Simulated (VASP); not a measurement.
ZnCdSe2:

```
Cd Se Zn
1.0
     4.15045    0.00000    0.00000
     0.00000    4.15045    0.00000
     0.00000    0.00000    5.96197
Cd Se Zn
1 2 1
Direct
  0.00000 0.00000 0.00000
  0.50000 0.00000 0.27392
  0.00000 0.50000 0.72608
  0.50000 0.50000 0.50000
```

The cell comes from a database or a generator and needn't be the stable form of this composition.

Program: VASP 6.6.1. Alike in all runs: task band structure; no spin polarisation; cell as given; k mesh 5 × 5 × 4; cutoff (eV) 520; smearing fermi-dirac 0.05 eV.

**Question.** Order these runs on this cell by their band gap on the k mesh, lowest first.
A. level TB-mBJ; potentials or basis VASP PAW PBE potentials, release 64 (Cd, Se, Zn)
B. level RPBE; potentials or basis VASP PAW PBE potentials, release 64 (Cd, Se, Zn)
C. level r2SCAN; potentials or basis VASP PAW PBE potentials, release 64 (Cd, Se, Zn)
D. level LDA; potentials or basis VASP PAW LDA potentials, release 64 (Cd, Se, Zn)
E. level AM05; potentials or basis VASP PAW PBE potentials, release 64 (Cd, Se, Zn)

**Answer.** D (0.55 eV), E (0.77 eV), B (0.95 eV), C (1.29 eV), A (2.19 eV).

Wall-clock times with 4 atoms in the input: LDA band structure, 2 min; RPBE band structure, 2.2 min; AM05 band structure, 2.3 min; TB-mBJ band structure, 3.5 min; r2SCAN band structure, 8.6 min. They ran on one MPI rank of AMD EPYC 9R45 (Zen 5). This isn't a like-for-like benchmark. The hosts were shared with other jobs, which can slow a run.
